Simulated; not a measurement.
Energy landscape near a Zr$_{2}$CN structure

Method: DFT PBE, scalar-relativistic, plane waves, PAW.

Plane waves to 420 eV, a k mesh through Γ of 15×15×15 on the computed 4-atom cell and Gaussian smearing (0.10 eV); no spin polarisation.

Reference cell:

```
CELL_PARAMETERS angstrom
1.64498 0.94973 5.37262
-1.64498 0.94973 5.37262
0.00000 -1.89946 5.37262
ATOMIC_POSITIONS crystal
Zr 0.74907 0.74907 0.74907
Zr 0.25093 0.25093 0.25093
C 0.00000 0.00000 0.00000
N 0.50000 0.50000 0.50000
```

Each variant moves atoms of this cell by the vectors given, if any (Å), and then applies a symmetric strain (tensor components, Cartesian axes). The reference cell isn't relaxed at this level. Energies are per atom at zero smearing, counted from the lowest variant. Pressure is positive in compression.

1. strain (xx yy zz yz xz xy, %) -7.00 -7.00 2.00 0.00 0.00 0.00; moves: Zr1 (0.000, 0.000, -0.042); Zr2 (0.000, 0.000, 0.042)
2. strain (xx yy zz yz xz xy, %) 7.40 7.40 -1.60 0.00 0.00 0.00; moves: Zr1 (0.000, 0.000, 0.141); Zr2 (0.000, 0.000, -0.141)
3. strain (xx yy zz yz xz xy, %) 1.80 1.80 -7.20 0.00 0.00 0.00; moves: Zr1 (0.000, 0.000, 0.141); Zr2 (0.000, 0.000, -0.141)

```json
{"variant": "1", "ΔE (meV/atom)": "50.2", "P (GPa)": "40.04", "largest force (eV/Å)": "1.69", "gap on mesh (eV)": "0", "space group": "R-3m"}
{"variant": "2", "ΔE (meV/atom)": "99.7", "P (GPa)": "-21.77", "largest force (eV/Å)": "3.10", "gap on mesh (eV)": "0", "space group": "R-3m"}
{"variant": "3", "ΔE (meV/atom)": "?", "P (GPa)": "?", "largest force (eV/Å)": "?", "gap on mesh (eV)": "?", "space group": "?"}
```

Q: Give the withheld rows.

A:
```json
{"variant": "3", "ΔE (meV/atom)": "0.0", "P (GPa)": "11.31", "largest force (eV/Å)": "4.13", "gap on mesh (eV)": "0", "space group": "R-3m"}
```

Spin polarisation was left out, and a magnetic state may lie lower.

Time and hardware: 3 timed runs behind this (PBE single point; inputs of 4 atoms) took 32 to 38 s of wall time each, on one thread (processor not recorded). Launch command: `dft run input.yaml --threads 1 --pin off --max-ram 1331MiB --backend cpu --events-out ev --progress --plain --runs-dir out`. The program was a development build.
